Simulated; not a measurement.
In2Se3:

```
In Se
1.0
     3.97541    0.00000    0.00000
     1.98610    3.44403    0.00000
     0.01644    0.02833    9.86408
In Se
2 3
Direct
  0.66685 0.66583 0.18963
  0.33315 0.33417 0.81037
  0.66656 0.66882 0.67635
  0.33344 0.33118 0.32365
  0.00000 0.00000 0.00000
```

The cell comes from a database or a generator and needn't be the stable form of this composition.

| Item | Value |
| --- | --- |
| Program | unnamed code |
| Task | relaxation of cell and atoms |
| Functional | PBEsol |
| Potentials or basis | built-in PAW |
| Cutoff | 420 eV (not typed: the program's choice for these potentials) |
| k mesh | 8 × 8 × 3 |
| Occupations | fermi-dirac, width 0.05 eV |
| Spin | no spin polarisation |

At the start: volume 27.01 Å³/atom.

Question: Where does the relaxation end?

Answer: It ends after 8 steps and the volume is 25.62 Å³/atom (-5.1 %); space group P-3m1 (No. 164, to 0.05 Å).

The path:
| step | energy change (eV) | largest force (eV/Å) | volume (Å³) |
| --- | --- | --- | --- |
| 1 | 0.0000 | 0.1271 | 135.05 |
| 2 | -0.0074 | 0.1501 | 129.62 |
| 3 | -0.0149 | 0.0060 | 130.71 |
| 4 | -0.0167 | 0.0143 | 130.00 |
| 5 | -0.0180 | 0.0489 | 128.76 |
| 6 | -0.0186 | 0.0114 | 128.04 |
| 7 | -0.0186 | 0.0003 | 128.11 |
| 8 | -0.0173 | 0.0002 | 128.11 |

Final structure:
```
CELL_PARAMETERS angstrom
3.94855 0.00090 -0.00268
1.97346 3.42006 -0.00538
0.00969 0.01656 9.48770
ATOMIC_POSITIONS crystal
In 0.66665 0.66632 0.19448
In 0.33335 0.33368 0.80552
Se 0.66669 0.66724 0.66424
Se 0.33331 0.33276 0.33576
Se 0.00000 0.00000 0.00000
```

Caveat: the plane-wave basis is chosen anew once the cell has moved, so the energies of steps on either side of that aren't comparable; the PAW data sets come from PBE, with cores solved anew for the run's functional, which leaves a small shift of forces and pressure.

Cost: the PBEsol cell relaxation behind this (5 atoms in its input) took 3 min of wall time on 2 threads of Intel Xeon Platinum 8259CL (Skylake/Cascade Lake), with a peak memory of 0.8 GiB. Command: `dft run input.yaml --threads 2 --pin off --max-ram 5632MiB --backend cpu --events-out ev --progress --plain --runs-dir out`. The host was shared, so the time is rough. The program was a development build.
